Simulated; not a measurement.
Predict the output of the script below (unnamed code through its Python package).

`lapw_beb2.py`:
```python
import json
import logging
import sys
import warnings

import dft as az
import numpy as np
from pymatgen.core import Structure

logging.basicConfig(stream=sys.stdout, format="[%(levelname)s] %(message)s")
log = logging.getLogger("beb2")
log.setLevel(logging.INFO)


def main() -> None:
    warnings.simplefilter("ignore", az.DeckWarning)

    structure = (
        az.Lattice.from_parameters(2.92969, 2.92969, 2.877335, alpha=90, beta=90, gamma=120)
        .space_group(191)
        .atom("Be", [0.0, 0.0, 0.0])
        .atom("B", [1 / 3, 2 / 3, 0.5])
    )

    model = (
        structure.calculation()
        .occupations("Gaussian", width=0.05)
        .kpoints(11, 11, 10, center="monkhorst-pack")
        .scf(tolerance=1e-08, lower_state_search="off")
        .functional(az.Functional.PBESOL)
        .pseudopotentials("all_electron", lapw=True)
        .band_table()
    )
    def show(event):
        row = event["data"]
        if event["event"] == "scf_iter" and row.get("harris_foulkes_ev") is not None:
            log.info(f"  iteration {row['iter']:3d}  Harris-Foulkes {row['harris_foulkes_ev']:.5f} eV  residual {row['dr2_ev']:.2e}")


    outcome = model.session().plan().execute(on_event=show)
    report = outcome.report

    energy = report["free_energy_ev"]
    log.info("F of the BeB2 cell: {:.6f} eV = {:.6f} Ry = {:.6f} Ha".format(energy, energy / 13.605693, energy / 27.211386))
    log.info("Fermi level {:.4f} eV, {} k-points, {} symmetry operations".format(report["fermi_energy_ev"], report["n_kpoints"], report["n_symmetry_ops"]))

    edges = report.get("band_edges_ev")
    if edges:
        log.info(f"band edges on the mesh: {edges[0]:.3f} and {edges[1]:.3f} eV, gap {edges[1] - edges[0]:.3f} eV")
    else:
        print("no band edges reported (a metal, or a gap too narrow for this smearing); Fermi level", round(report["fermi_energy_ev"], 3), "eV")

    final = Structure(outcome.lattice.cell_ang, [s.symbol for s in outcome.lattice.sites], [s.position_frac for s in outcome.lattice.sites])
    distances = np.array([n.nn_distance for shell in final.get_all_neighbors(6.0) for n in shell])
    values, counts = np.unique(distances.round(2), return_counts=True)
    log.info("distance (A)  neighbours per atom")
    for value, count in list(zip(values, counts))[:14]:
        log.info(f"{value:10.2f} {count / len(final):10.2f}")

    keep = ["free_energy_ev", "energy_sigma0_ev", "fermi_energy_ev", "n_iterations", "converged", "magnetization_mub", "n_kpoints"]
    with open("beb2.json", "w") as handle:
        json.dump({key: report[key] for key in keep}, handle, indent=1)

    errors = report["lapw_basis_errors"]
    log.info(f"estimated basis error {1000 * errors['total_ev_per_atom']:.3f} meV/atom, target {1000 * errors['basis_error_target_ev_per_atom']:.3f}")
    for sphere in errors["spheres"]:
        log.info(f"  {sphere['species']:2s} muffin-tin radius {sphere['muffin_tin_radius_ang']:.3f} A, core shells {sphere['core_shells']}")


if __name__ == "__main__":
    main()
```

Running `python lapw_beb2.py` prints:
```text
[INFO]   iteration   1  Harris-Foulkes -1746.13902 eV  residual 2.55e+00
[INFO]   iteration   2  Harris-Foulkes -1745.08898 eV  residual 3.38e-02
[INFO]   iteration   3  Harris-Foulkes -1745.07944 eV  residual 3.64e-03
[INFO]   iteration   4  Harris-Foulkes -1745.07882 eV  residual 7.91e-06
[INFO]   iteration   5  Harris-Foulkes -1745.07881 eV  residual 6.02e-08
[INFO]   iteration   6  Harris-Foulkes -1745.07881 eV  residual 1.46e-09
[INFO] F of the BeB2 cell: -1745.078814 eV = -128.260928 Ry = -64.130464 Ha
[INFO] Fermi level 9.9767 eV, 80 k-points, 24 symmetry operations
no band edges reported (a metal, or a gap too narrow for this smearing); Fermi level 9.977 eV
[INFO] distance (A)  neighbours per atom
[INFO]       1.69       2.00
[INFO]       2.22       8.00
[INFO]       2.88       2.00
[INFO]       2.93       6.00
[INFO]       3.34       4.00
[INFO]       3.38       2.00
[INFO]       3.68       8.00
[INFO]       4.11      12.00
[INFO]       4.44       4.00
[INFO]       4.48       4.00
[INFO]       4.64       8.00
[INFO]       4.70      16.00
[INFO]       5.07       6.00
[INFO]       5.32       8.00
[INFO] estimated basis error 0.119 meV/atom, target 0.250
[INFO]   Be muffin-tin radius 0.846 A, core shells 0
[INFO]   B  muffin-tin radius 0.846 A, core shells 0
```

`beb2.json`, as written:
```json
{
 "free_energy_ev": -1745.0788142149745,
 "energy_sigma0_ev": -1745.078534643901,
 "fermi_energy_ev": 9.976694536229784,
 "n_iterations": 6,
 "converged": true,
 "magnetization_mub": 0.0,
 "n_kpoints": 80
}
```

Caveats:
- These settings explore the input space; cutoff and mesh may be short of convergence.
- For a metal this k-point mesh is coarse: on a finer one energies can move by several to tens of meV an atom and pressures by half a GPa or more, differences at one mesh by less.
- The zero of the levels is a convention of the potentials, so an absolute Fermi energy is no work function.
- The structure comes from a database of computed cells and needn't be a stable or known phase.
- Levels are Kohn-Sham eigenvalues on this mesh.
- Wall time of the script: 7.2 s on 1 thread of Arm Neoverse V2, with other jobs on the host, peak memory 0.39 GiB.
